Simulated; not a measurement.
Take a crystal in which Y has been replaced by Sc on all its sites, with the cell rescaled by a rough guess (in some cases also distorted within its space group) and nothing relaxed:

```xyz
4
Lattice="4.4342 0.0000 0.0000 0.0000 4.4342 0.0000 0.0000 0.0000 4.4342" Properties=species:S:1:pos:R:3 pbc="T T T"
Sc    0.0000    0.0000    0.0000
In    0.0000    2.2171    2.2171
In    2.2171    0.0000    2.2171
In    2.2171    2.2171    0.0000
```

All numbers below come from DFT PBE, scalar-relativistic, plane waves, PAW.

Plane waves to 420 eV, a k mesh through Γ of 10×10×10 on the computed 4-atom cell and Gaussian smearing (0.10 eV); no spin polarisation.

(1) Will this cell want to expand or contract, and how hard?

(2) Is it a metal on this mesh?

(3) What is its energy against the elements in their standard states?

## Answers

(1) The pressure is 4.6 GPa (positive in compression), so the cell would expand.

(2) Yes, a band crosses the Fermi level.

(3) -0.286 eV/atom at this unrelaxed geometry, with the elements in the same functional.

Cost: 3 timed runs behind this took 8.8 to 31 s of wall time each, on one thread (processor not recorded). For example: PBE single point, 10 s. The program was a development build.
